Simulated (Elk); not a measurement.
## PrHg (Pm-3m): Kerr rotation and ellipticity

```
Pr Hg
1.0
     3.79900    0.00000    0.00000
     0.00000    3.79900    0.00000
     0.00000    0.00000    3.79900
Pr Hg
1 1
Direct
  0.50000 0.50000 0.50000
  0.00000 0.00000 0.00000
```

The source of the geometry is a structure as deposited in COD; atoms and cell stay fixed.

Settings: PBE, 7×7×7 k mesh, Fermi–Dirac smearing of 0.05 eV. Elk is version 11.2.3 with local patches, all-electron APW+lo. Site moments are integrated in spheres about the atoms. Seed fields start moments on Pr1↑.

Spin–orbit coupling is on, with moments along z. The ground state is converged again, to looser thresholds, on a 10×10×10 mesh, where the moments are read and the optical conductivity of independent particles is summed with a Lorentzian width of 0.2 eV and a Drude term of the same width. θ + iε = −σxy/(σxx √(1 + 4πiσxx/ω)) for light along z, polarised along x, and the spin magnetisation along +z, which has the majority spins' angular momentum along −z.

Site moments (μB): Pr1 2.36, Hg2 0.04. Cell moment 2.67 μB. Orbital moments in the spheres (μB, signed like the spin moments): Pr1 -1.555, Hg2 +0.005.

**Question.** Where is the Kerr rotation largest under 7 eV, and what does the spectrum look like?

**Answer.** +1.05° at 4.6 eV.
```tsv
ħω (eV)	rotation θ (°)	ellipticity ε (°)	Re σxx (10¹⁵ s⁻¹)	ω Im σxy (10³⁰ s⁻²)
0.40	+0.261	-0.136	5.04	-0.182
0.70	+0.359	-0.083	4.03	-0.211
1.00	+0.390	+0.021	3.96	-0.229
1.30	+0.325	+0.107	4.47	-0.301
1.60	+0.291	+0.028	3.89	-0.239
1.90	+0.366	-0.072	4.01	-0.304
2.20	+0.693	+0.209	3.82	-0.691
2.49	+0.424	+0.431	3.33	-0.395
2.79	+0.227	+0.556	3.11	-0.245
3.09	+0.232	+0.510	3.03	-0.262
3.39	-0.312	+0.602	3.07	+0.117
3.69	-0.390	+0.246	3.09	+0.252
3.99	-0.729	-0.177	3.13	+0.664
4.29	+0.100	-1.050	3.20	+0.220
4.59	+1.050	-0.095	3.29	-0.978
4.89	+0.513	+0.622	3.41	-0.766
5.19	+0.047	+0.731	3.12	-0.178
5.49	-0.382	+0.513	3.24	+0.307
5.79	-0.445	+0.071	3.09	+0.525
6.09	-0.277	+0.010	2.78	+0.299
6.39	-0.374	-0.079	2.54	+0.360
6.68	+0.014	-0.249	2.82	+0.037
6.98	-0.298	+0.191	2.86	+0.324
```

Elk makes no search for lower states. An unnamed-code run of the same cell ends with similar spin moments, but no second code checked the orbital moments or the optical spectrum, which moves with the basis, the empty states and the mesh. Without U a semilocal functional puts the f levels too near the Fermi level, which can change moments and the order of magnetic states; site and cell moments are spin moments. With open f shells a run can end in a state that isn't the lowest. Elk adds the coupling by second variation, which makes splittings of heavy p states low. The state reached may lie above the lowest one, so it isn't offered as the ground state. These are results for the start and cell typed. The real compound can order otherwise, in a larger cell, or not at all, since semilocal functionals at zero temperature often overstate magnetism.

Timing: the Elk run behind this (2 atoms in its input) needed 4.4 min on 2 threads of Arm Neoverse V1. Command: `OMP_NUM_THREADS=2 elk`. The host was shared with other jobs, which can slow a run.
